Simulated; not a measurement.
**GaN: from supercell energies to defect levels (Zn on the Ga site)**

All numbers below come from DFT PBE, scalar-relativistic, plane waves, PAW. (420 eV cutoff, 2×2×2 k-mesh, shifted by half a step, Gaussian smearing of 0.01 eV, collinear spin in charge 0 alone)

Host crystal, relaxed:

```
CELL_PARAMETERS angstrom
3.21837 0.00000 0.00000
-1.60919 2.78719 0.00000
0.00000 0.00000 5.24317
ATOMIC_POSITIONS crystal
Ga 0.66667 0.33333 0.49913
Ga 0.33333 0.66667 0.99913
N 0.66667 0.33333 0.87587
N 0.33333 0.66667 0.37587
```

The Zn on the Ga site was set at (0.667, 0.333, 0.499) of the host cell, in a supercell of 36 sites (423 Å³), relaxed at fixed cell in each charge q, from a start with the atoms near it displaced at random. The host's Kohn–Sham gap is 1.71 eV and its static dielectric constant 10.9 (mean). For each charge: the supercell's free energy over the neutral one with q electrons exchanged at the valence band top, F(q) − F(0) + qE_v; the image-charge term; and the term that aligns the potential far from the defect with the host's.

```
 q F(q) − F(0) + qE_v (eV) image charge (eV) alignment (eV)
 0                    0.000              0.000           0.000
-1                   -0.052              0.251           0.061
```

Question: Add the terms and find the levels between neighbouring charges, ε(q/q′) = [A(q′) − A(q)]/(q − q′), with and without the two corrections.

Answer: A(q): 0.000 eV for 0, 0.260 eV for -1.
| level | corrected (eV over E_v) | uncorrected (eV) |
| --- | --- | --- |
| (0/-1) | 0.26 | -0.05 |

As a check, a point charge in a simple cubic cell of this volume has q²αe²/(2εL) = 0.250 q² eV (e² = 14.40 eV Å, α = 2.837, L = 7.51 Å); the shape of the real cell and the anisotropy of ε can change it somewhat. The term grows as q², so it pushes donor levels down and acceptor levels up.

Question: Which of these charges is lowest with the Fermi level at the valence band top, at mid-gap and at the conduction band bottom?

Answer: The line A(q) + qE_F that lies lowest gives the charge: 0 at E_F = 0.00 eV, -1 at E_F = 0.86 eV, -1 at E_F = 1.71 eV. In charge 0 the cell has partly filled levels, from a carrier spread over the host's bands, a defect level that the small cell broadens into a band, or a degenerate defect level, so the levels beside it are doubtful. Charges beyond those computed could lie lower near the band edges.

Question: The neutral defect forms at 2.35 eV with atoms taken from and returned to the elements. What are the formation energies at those three Fermi levels, and what share of sites would hold the defect at 1200 K with E_F at mid-gap, if the host still stood at that temperature?

Answer: E_f = E_f(0) + A(q) + qE_F = 2.35, 1.76, 0.90 eV. In the dilute limit the share is exp(−E_f/k_BT) = exp(−1.755/0.1034) = 4.3×10⁻⁸, leaving out degeneracy and vibrational entropy. Both elements stand at their elemental potentials, a limit that the host or competing compounds often put out of reach. The small cell and the narrow Kohn–Sham gap leave errors of tenths of an eV or more, which change the share by orders of magnitude.

Cost: 3 runs of about 38 core-minutes in all, on AMD EPYC (Zen 3) (shared hosts).